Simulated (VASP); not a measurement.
# BaZrO3 (Pm-3m) in VASP: single point with PBEsol

Aim: the single point of BaZrO3 with PBEsol.

Everything below comes from runs of VASP 6.6.1. Logs are shortened: lines on timing, memory, paths and dates and some standing lists are left out, and cuts for length are marked.

## 1. The crystal as given

Symmetry: Pm-3m, No. 221, cubic system. The conventional cell has a = 4.189 Å, b = 4.189 Å, c = 4.189 Å, α = 90.00°, β = 90.00°, γ = 90.00°. Ba (site symmetry m-3m) is surrounded by 12 O at 2.96 Å. Zr (site symmetry m-3m) has 6 O at 2.09 Å as nearest neighbours. O (site symmetry 4/mmm) has 2 Zr at 2.09 Å as nearest neighbours.

The cell is a database's computed one.

## 2. Single point, PBEsol, non-collinear spin, zero start, spin-orbit coupling

File INCAR:

```
SYSTEM = BaZrO3
PREC = Accurate
ENCUT = 520
EDIFF = 1E-7
ISMEAR = 0
SIGMA = 0.02
LREAL = .FALSE.
LASPH = .TRUE.
NELM = 60
ALGO = Normal
ISIF = 2
LWAVE = .FALSE.
LCHARG = .FALSE.
MAGMOM = 0 0 0 0 0 0 0 0 0 0 0 0 0 0 0
LORBIT = 11
LSORBIT = .TRUE.
GGA_COMPAT = .FALSE.
LMAXMIX = 4
GGA = PS
```

File KPOINTS:

```
Automatic mesh
0
G
  6 6 6
  0 0 0
```

File POSCAR:

```
BaZrO3
1.0
    4.1893600000      0.0000000000      0.0000000000
    0.0000000000      4.1893600000      0.0000000000
    0.0000000000      0.0000000000      4.1893600000
Ba Zr O
1 1 3
Direct
    0.0000000000      0.0000000000      0.0000000000
    0.5000000000      0.5000000000      0.5000000000
    0.5000000000      0.0000000000      0.5000000000
    0.5000000000      0.5000000000      0.0000000000
    0.0000000000      0.5000000000      0.5000000000
```

Potentials or basis: VASP PAW PBE potentials, release 64 (Ba_sv, Zr_sv, O).

Run with:

```bash
> cat potpaw_PBE.64/Ba_sv/POTCAR potpaw_PBE.64/Zr_sv/POTCAR potpaw_PBE.64/O/POTCAR > POTCAR
> mpirun -np 1 vasp_ncl > vasp.out
```

OUTCAR:

```text
SYSTEM = BaZrO3
   PREC = Accurate
   ENCUT = 520
   EDIFF = 1E-7
   ISMEAR = 0
   LREAL = .FALSE.
   LASPH = .TRUE.
   NELM = 60
   ISIF = 2
   LORBIT = 11
   LSORBIT = .TRUE.
   GGA = PS

 ion  position               nearest neighbor table
   1  0.000  0.000  0.000-   3 2.96   4 2.96   5 2.96   3 2.96   5 2.96   4 2.96   5 2.96   5 2.96
                             3 2.96   4 2.96   3 2.96   4 2.96   2 3.63   2 3.63   2 3.63   2 3.63
   2  0.500  0.500  0.500-   3 2.09   4 2.09   5 2.09   4 2.09   3 2.09   5 2.09   1 3.63   1 3.63
                             1 3.63   1 3.63   1 3.63   1 3.63   1 3.63   1 3.63
   3  0.500  0.000  0.500-   2 2.09   2 2.09   1 2.96   1 2.96   1 2.96   1 2.96
   4  0.500  0.500  0.000-   2 2.09   2 2.09   1 2.96   1 2.96   1 2.96   1 2.96
   5  0.000  0.500  0.500-   2 2.09   2 2.09   1 2.96   1 2.96   1 2.96   1 2.96

  LATTYP: Found a simple cubic cell.
 ALAT       =     4.1893600000

  Lattice vectors:

 A1 = (   4.1893600000,   0.0000000000,   0.0000000000)
 A2 = (   0.0000000000,   4.1893600000,   0.0000000000)
 A3 = (   0.0000000000,   0.0000000000,   4.1893600000)

Analysis of symmetry for initial positions (statically):
=====================================================================
 Subroutine PRICEL returns:
 Original cell was already a primitive cell.

 Routine SETGRP: Setting up the symmetry group for a
 simple cubic supercell.

 Subroutine GETGRP returns: Found 48 space group operations
 (whereof 48 operations were pure point group operations)
 out of a pool of 48 trial point group operations.

The static configuration has the point symmetry O_h .

Analysis of symmetry for dynamics (positions and initial velocities):
=====================================================================
 Subroutine PRICEL returns:
 Original cell was already a primitive cell.

 Routine SETGRP: Setting up the symmetry group for a
 simple cubic supercell.

 Subroutine GETGRP returns: Found 48 space group operations
 (whereof 48 operations were pure point group operations)
 out of a pool of 48 trial point group operations.

The dynamic configuration has the point symmetry O_h .

Analysis of structural, dynamic, and magnetic symmetry:
=====================================================================
 Subroutine PRICEL returns:
 Original cell was already a primitive cell.

 Routine SETGRP: Setting up the symmetry group for a
 simple cubic supercell.

 Subroutine GETGRP returns: Found 48 space group operations
 (whereof 48 operations were pure point group operations)
 out of a pool of 48 trial point group operations.

The overall configuration has the point symmetry O_h .

 Subroutine INISYM returns: Found 48 space group operations
 (whereof 48 operations are pure point group operations),
 and found     1 'primitive' translations

----------------------------------------------------------------------------------------

                                     Primitive cell

  volume of cell :      73.5264

  direct lattice vectors                    reciprocal lattice vectors
     4.189360000  0.000000000  0.000000000     0.238699945  0.000000000  0.000000000
     0.000000000  4.189360000  0.000000000     0.000000000  0.238699945  0.000000000
     0.000000000  0.000000000  4.189360000     0.000000000  0.000000000  0.238699945

  length of vectors
     4.189360000  4.189360000  4.189360000     0.238699945  0.238699945  0.238699945

  position of ions in fractional coordinates (direct lattice)
     0.000000000  0.000000000  0.000000000
     0.500000000  0.500000000  0.500000000
     0.500000000  0.000000000  0.500000000
     0.500000000  0.500000000  0.000000000
     0.000000000  0.500000000  0.500000000

  ion indices of the primitive-cell ions
   primitive index   ion index
                 1           1
                 2           2
                 3           3
                 4           4
                 5           5

----------------------------------------------------------------------------------------

 KPOINTS: Automatic mesh

Automatic generation of k-mesh.
 Grid dimensions read from file:
 generate k-points for:    6    6    6

 Generating k-lattice:

  Cartesian coordinates                     Fractional coordinates (reciprocal lattice)
     0.039783324  0.000000000  0.000000000     0.166666667  0.000000000  0.000000000
     0.000000000  0.039783324  0.000000000     0.000000000  0.166666667  0.000000000
     0.000000000  0.000000000  0.039783324     0.000000000  0.000000000  0.166666667

  Length of vectors
     0.039783324  0.039783324  0.039783324
[... 46 lines left out ...]
   LASPH  =      T    aspherical Exc in radial PAW
   ENCUT  =  520.0 eV  38.22 Ry    6.18 a.u.   7.79  7.79  7.79*2*pi/ulx,y,z
   NELM   =     60;   NELMIN=  2; NELMDL= -5     # of ELM steps
   EDIFF  = 0.1E-06   stopping-criterion for ELM
   LREAL  =      F    real-space projection
   EDIFFG = 0.1E-05   stopping-criterion for IOM
   NSW    =      0    number of steps for IOM
   IBRION =     -1    ionic relax: 0-MD 1-quasi-New 2-CG
   NFREE  =      0    steps in history (QN), initial steepest desc. (CG)
   ISIF   =      2    stress and relaxation
   ISYM   =      2    0-nonsym 1-usesym 2-fastsym
   POTIM  = 0.5000    time-step for ionic-motion
   TEBEG  =    0.0;   TEEND  =   0.0 temperature during run
   PSTRESS=    0.0 pullay stress
   NELECT =      40.0000    total number of electrons
   NUPDOWN=      -1.0000    fix difference up-down
   EMIN   =  10.00;   EMAX   =-10.00  energy-range for DOS
   EFERMI =   0.00;   METHOD = LEGACY
   ISMEAR =     0;   SIGMA  =   0.02  broadening in eV -4-tet -1-fermi 0-gaus
   EFERMI_NEDOS =   21; number of points for ismear=-14 and -15
   IALGO  =     38    algorithm
   IMIX   =      4    mixing-type and parameters
     AMIX     =   0.40;   BMIX     =  1.00
     AMIX_MAG =   1.60;   BMIX_MAG =  1.00
  volume/ion in A,a.u.               =      14.71        99.24
  Fermi-wavevector in a.u.,A,eV,Ry     =   1.336433  2.525492 24.300724  1.786053
  Thomas-Fermi vector in A             =   2.465060
   LORBIT       =     11    0 simple, 1 ext, 2 COOP (PROOUT), +10 PAW based schemes
   GGA     = PS    functional components
   LHFCALC =     F    Hartree Fock is set to
   AEXX    =    0.0000 exact exchange contribution
   IVDW    =     0    specifies the selected vdW correction
   LEPSILON=     F    determine dielectric tensor
   LRPA    =     F    only Hartree local field effects (RPA)
 Gauss-broadening in eV      SIGMA  =   0.02
  energy-cutoff  :      520.00
  volume of cell :       73.53
 maximum number of plane-waves:      4016
 NGX is ok and might be reduce to    32
   NGX = 15   NGY = 15   NGZ = 15

 number of electron      40.0000001 magnetization       0.0000000      0.0000000      0.0000000

 number of electron      40.0000001 magnetization       0.0000000     -0.0000000      0.0000000

 number of electron      40.0000001 magnetization      -0.0000000     -0.0000000     -0.0000000

 number of electron      40.0000001 magnetization      -0.0000000      0.0000000     -0.0000000

 Free energy of the ion-electron system (eV)
  ---------------------------------------------------
  ext. energy  EPLUGINS =         0.00000000
  ---------------------------------------------------
  free energy    TOTEN  =       -43.88353848 eV

  energy without entropy =      -43.88353848  energy(sigma->0) =      -43.88353848

 E-fermi :   3.7403     XC(G=0): -11.0300

 val. band max:        3.6502349738   @ k =   0.5000   0.5000   0.5000
 cond. band min:       6.7262658777   @ k =   0.0000   0.0000   0.0000
 fundamental gap:      3.0760309039
 Fermi energy:         3.7402646764

 k-point     1 :       0.0000    0.0000    0.0000
  band No.  band energies     occupation
      1     -43.2233      1.00000
      2     -43.2233      1.00000
      3     -22.5615      1.00000
      4     -22.5615      1.00000
      5     -21.5935      1.00000
      6     -21.5935      1.00000
[... 1009 lines left out ...]
     47      10.6185      0.00000
     48      10.6248      0.00000

------------------------ aborting loop because EDIFF is reached ----------------------------------------

  FORCE on cell =-STRESS in cart. coord.  units (eV):
  Direction    XX          YY          ZZ          XY          YZ          ZX
  --------------------------------------------------------------------------------------
  -------------------------------------------------------------------------------------
  Total        0.0601085      0.0601085      0.0601085      0.0000000      0.0000000      0.0000000
  in kB        1.3097950      1.3097950      1.3097950      0.0000000      0.0000000      0.0000000
  external PRESSURE =       1.3097950 kB  Pullay stress =       0.0000000 kB

 VOLUME and BASIS-vectors are now :
 -----------------------------------------------------------------------------
  energy-cutoff  :      520.00
  volume of cell :       73.53
      direct lattice vectors                 reciprocal lattice vectors
     4.189360000  0.000000000  0.000000000     0.238699945  0.000000000  0.000000000
     0.000000000  4.189360000  0.000000000     0.000000000  0.238699945  0.000000000
     0.000000000  0.000000000  4.189360000     0.000000000  0.000000000  0.238699945

 POSITION                                       TOTAL-FORCE (eV/Angst)
 -----------------------------------------------------------------------------------
      0.00000      0.00000      0.00000         0.000000      0.000000      0.000000
      2.09468      2.09468      2.09468         0.000000      0.000000      0.000000
      2.09468      0.00000      2.09468         0.000000      0.000000      0.000000
      2.09468      2.09468      0.00000         0.000000      0.000000      0.000000
      0.00000      2.09468      2.09468         0.000000      0.000000      0.000000
 -----------------------------------------------------------------------------------
    total drift:                                0.000000     -0.000000     -0.000000

  FREE ENERGIE OF THE ION-ELECTRON SYSTEM (eV)
  ---------------------------------------------------
  free  energy   TOTEN  =       -43.8835384759 eV

  energy  without entropy=      -43.8835384759  energy(sigma->0) =      -43.88353848

 Spin-Orbit-Coupling matrix elements

 Ion:    1  E_soc:     -0.3872670
 l=   1
     0.0000000    -0.0644024    -0.0644024
    -0.0644024     0.0000000    -0.0644024
    -0.0644024    -0.0644024     0.0000000
 l=   2
     0.0000000    -0.0000321     0.0000000    -0.0000321    -0.0001100
    -0.0000321     0.0000000    -0.0000825    -0.0000321    -0.0000275
     0.0000000    -0.0000825     0.0000000    -0.0000825     0.0000000
    -0.0000321    -0.0000321    -0.0000825     0.0000000    -0.0000275
    -0.0001100    -0.0000275     0.0000000    -0.0000275     0.0000000
 l=   3
     0.0000000     0.0000000     0.0000000     0.0000000     0.0000000     0.0000000     0.0000000
     0.0000000     0.0000000     0.0000000     0.0000000     0.0000000     0.0000000     0.0000000
     0.0000000     0.0000000     0.0000000     0.0000000     0.0000000     0.0000000     0.0000000
     0.0000000     0.0000000     0.0000000     0.0000000     0.0000000     0.0000000     0.0000000
[... 69 lines left out ...]
 l=   2
     0.0000000     0.0000000     0.0000000     0.0000000     0.0000000
     0.0000000     0.0000000     0.0000000     0.0000000     0.0000000
     0.0000000     0.0000000     0.0000000     0.0000000     0.0000000
     0.0000000     0.0000000     0.0000000     0.0000000     0.0000000
     0.0000000     0.0000000     0.0000000     0.0000000     0.0000000
 l=   3
     0.0000000     0.0000000     0.0000000     0.0000000     0.0000000     0.0000000     0.0000000
     0.0000000     0.0000000     0.0000000     0.0000000     0.0000000     0.0000000     0.0000000
     0.0000000     0.0000000     0.0000000     0.0000000     0.0000000     0.0000000     0.0000000
     0.0000000     0.0000000     0.0000000     0.0000000     0.0000000     0.0000000     0.0000000
     0.0000000     0.0000000     0.0000000     0.0000000     0.0000000     0.0000000     0.0000000
     0.0000000     0.0000000     0.0000000     0.0000000     0.0000000     0.0000000     0.0000000
     0.0000000     0.0000000     0.0000000     0.0000000     0.0000000     0.0000000     0.0000000

 total charge

# of ion       s       p       d       tot
------------------------------------------
    1        1.997   5.615   0.276   7.888
    2        2.203   6.087   1.447   9.738
    3        1.557   3.465   0.000   5.023
    4        1.557   3.465   0.000   5.023
    5        1.557   3.465   0.000   5.023
--------------------------------------------------
tot          8.871  22.098   1.724  32.693

 magnetization (x)

# of ion       s       p       d       tot
------------------------------------------
    1        0.000  -0.000   0.000   0.000
    2        0.000   0.000  -0.000   0.000
    3        0.000  -0.000   0.000  -0.000
    4       -0.000   0.000   0.000  -0.000
    5       -0.000   0.000   0.000  -0.000
--------------------------------------------------
tot          0.000  -0.000  -0.000  -0.000

 magnetization (y)

# of ion       s       p       d       tot
------------------------------------------
    1        0.000  -0.000   0.000   0.000
    2       -0.000   0.000   0.000   0.000
    3       -0.000  -0.000   0.000  -0.000
    4        0.000   0.000   0.000   0.000
    5       -0.000   0.000   0.000   0.000
--------------------------------------------------
tot         -0.000   0.000   0.000   0.000

 magnetization (z)

# of ion       s       p       d       tot
------------------------------------------
    1        0.000   0.000   0.000   0.000
    2        0.000   0.000  -0.000   0.000
    3        0.000   0.000   0.000   0.000
    4       -0.000   0.000   0.000  -0.000
    5       -0.000   0.000   0.000  -0.000
--------------------------------------------------
tot          0.000   0.000  -0.000   0.000
```

Wall time 2.1 min (1 thread of Intel Xeon Platinum 8488C (Sapphire Rapids), shared host); peak memory 0.37 GiB.

Results:

```yaml
Free_energy: -43.8835 eV
Pressure: 0.1 GPa
Net_moment: 0.00 μB per cell
Valence_electrons_inside_the_program's_atomic_spheres: Ba 7.89; Zr 9.74; O 5.02
```

Moments on the atoms (μB; x, y, z):
```
Ba  0.00 0.00 0.00
Zr  0.00 0.00 0.00
O   0.00 0.00 0.00
O   0.00 0.00 0.00
O   0.00 0.00 0.00
```

Caveat: the PAW data sets were made with another functional, which shifts forces and pressure a little.
